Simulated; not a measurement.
# Ta3N5: the cell at several levels of theory

An exercise on one series of results from a longer session: the logs are not shown, and one member is left open.

Code: an electronic-structure code. PAW datasets, plane waves, zero pressure. Computed at 0 K without zero-point motion; spin polarisation is off.

### The structure to begin with

Space group Cmcm (No. 63), orthorhombic; conventional cell a = 3.886 Å, b = 10.212 Å, c = 10.262 Å, 12.73 Å³ an atom. Ta has 6 N at 2.04–2.14 Å; Ta has 6 N at 1.96–2.24 Å; N has 4 Ta at 2.06–2.22 Å; N has 3 Ta at 1.96–2.04 Å; N has 4 Ta at 2.03–2.24 Å.

The structure in full:

```cif
data_structure
_symmetry_space_group_name_H-M 'Cmcm'
_symmetry_Int_Tables_number 63
_cell_length_a 3.8862
_cell_length_b 10.2118
_cell_length_c 10.2624
_cell_angle_alpha 90.000
_cell_angle_beta 90.000
_cell_angle_gamma 90.000
_cell_volume 407.26
loop_
_atom_site_label
_atom_site_type_symbol
_atom_site_symmetry_multiplicity
_atom_site_Wyckoff_symbol
_atom_site_fract_x
_atom_site_fract_y
_atom_site_fract_z
_atom_site_occupancy
Ta1 Ta 4 c 0.00000 0.19710 0.75000 1
Ta2 Ta 8 f 0.00000 0.13455 0.05906 1
N1 N 4 c 0.50000 0.26322 0.75000 1
N2 N 8 f 0.00000 0.04701 0.61949 1
N3 N 8 f 0.00000 0.30862 0.57378 1
```

The first run:

The input, input.yaml:

```yaml
crystal:
  lattice:
    - [1.9431, -5.1059, 0.0]
    - [1.9431, 5.1059, 0.0]
    - [0.0, 0.0, 10.2624]
  atoms:
    - { symbol: Ta, position: [0.8029, 0.1971, 0.25] }
    - { symbol: Ta, position: [0.1971, 0.8029, 0.75] }
    - { symbol: Ta, position: [0.86545, 0.13455, 0.55906] }
    - { symbol: Ta, position: [0.13455, 0.86545, 0.05906] }
    - { symbol: Ta, position: [0.13455, 0.86545, 0.44094] }
    - { symbol: Ta, position: [0.86545, 0.13455, 0.94094] }
    - { symbol: "N", position: [0.23678, 0.76322, 0.25] }
    - { symbol: "N", position: [0.76322, 0.23678, 0.75] }
    - { symbol: "N", position: [0.95299, 0.04701, 0.11949] }
    - { symbol: "N", position: [0.04701, 0.95299, 0.61949] }
    - { symbol: "N", position: [0.04701, 0.95299, 0.88051] }
    - { symbol: "N", position: [0.95299, 0.04701, 0.38051] }
    - { symbol: "N", position: [0.69138, 0.30862, 0.07378] }
    - { symbol: "N", position: [0.30862, 0.69138, 0.57378] }
    - { symbol: "N", position: [0.30862, 0.69138, 0.92622] }
    - { symbol: "N", position: [0.69138, 0.30862, 0.42622] }
kpoints:
  mp_grid: { grid: [6, 6, 2] }
hamiltonian:
  xc: pbe
scf:
  occupations: { method: fermi_dirac, width: 0.02 }
relax:
  f_tol: 0.005
  cell: {}
```

On the command line:

```console
> dft run input.yaml --threads 8 --pin off --max-ram 20275MiB --backend cpu --events-out ev --progress --plain --runs-dir out
```

Steps of the session up to this table: Relaxation with PBE; r2SCAN: cell and atoms; Relaxing with PBEsol; Relaxing with LDA.

One table of the session follows, with a row left open; its other results are not shown here.

| level | a (Å) | b (Å) | c (Å) | volume (Å³/atom) |
| --- | --- | --- | --- | --- |
| PBE | 3.901 | 10.305 | 10.341 | 12.991 |
| r2SCAN | 3.872 | 10.260 | 10.297 | 12.785 |
| PBEsol | ? | ? | ? | ? |
| LDA | 3.852 | 10.155 | 10.176 | 12.439 |

Estimate the missing values for PBEsol.

As computed: a (Å): 3.878; b (Å): 10.215; c (Å): 10.239; volume (Å³/atom): 12.674. In the column «a (Å)» it lies between r2SCAN (3.872) and PBE (3.901).

The volume runs from LDA (least) to PBE (most), a spread of 4.4 %, or 1.5 % in length if all axes shared it alike.

Wall times with 16 atoms in the input: PBEsol relaxation, 11 s; LDA relaxation, 11 s; r2SCAN relaxation, 17 s; PBE relaxation, 25 s. They ran on 8 threads of AMD EPYC 7R43 (Zen 3) or AMD EPYC 9R45 (Zen 5). Each time covers all that its run computed. The hosts were shared, so the times are rough. The program was a development build.
